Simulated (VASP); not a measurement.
Write the native input for VASP 6.6.1 that does the following.

* Task: single point
* Functional: PBE
* Potentials or basis: VASP PAW PBE potentials, release 64 (Ge_d, S)
* Cutoff: 520 eV
* k mesh: 7 × 7 × 7
* Occupations: fermi-dirac, width 0.05 eV
* Spin: no spin polarisation
* Further INCAR settings: ALGO = Normal; EDIFF = 1e-07; NBANDS = 28

The structure of GeS lies in POSCAR:

```
GeS
1.0
    1.9341189539     -5.5289978241      0.0000000000
    1.9341189539      5.5289978241      0.0000000000
    0.0000000000      0.0000000000      3.8617507100
Ge S
2 2
Direct
    0.1328580000      0.8598370000      0.2525210000
    0.8501840000      0.1351980000      0.7350670000
    0.3612070000      0.6635650000      0.2560700000
    0.6686380000      0.3621670000      0.7505470000
```

The cell comes from a database or a generator and needn't be the stable form of this composition.

The cell isn't the ideal one: atoms moved at random, drawn with an rms of 0.05 Å.

These files were run (other wordings do the same):

INCAR

```
SYSTEM = GeS
PREC = Accurate
ENCUT = 520
EDIFF = 1E-7
ISMEAR = -1
SIGMA = 0.05
LREAL = .False.
LASPH = .True.
NELM = 100
ALGO = Normal
ISIF = 2
LWAVE = .False.
LCHARG = .False.
GGA = PE
NBANDS = 28
```

KPOINTS

```
regular mesh
0
Gamma
  7 7 7
  0 0 0
```

Potentials or basis: VASP PAW PBE potentials, release 64 (Ge_d, S).

Command:

```console
$ cat potpaw_PBE.64/Ge_d/POTCAR potpaw_PBE.64/S/POTCAR > POTCAR
$ mpirun -np 1 vasp_std > vasp.out
```

Results of the run:

| Property | Result |
| --- | --- |
| Pressure | 3.0 GPa |
| Largest force | 1.091 eV/Å |
| Band gap on the k mesh | 0.95 eV, indirect (least direct gap 1.36 eV) |

Caveat: an odd mesh through Γ misses points on the zone boundary, where band edges often lie.

Run time: 11 min on 1 thread of AMD EPYC 7R43 64-Core Processor (Zen 3), on a shared host, peak memory 0.43 GiB.
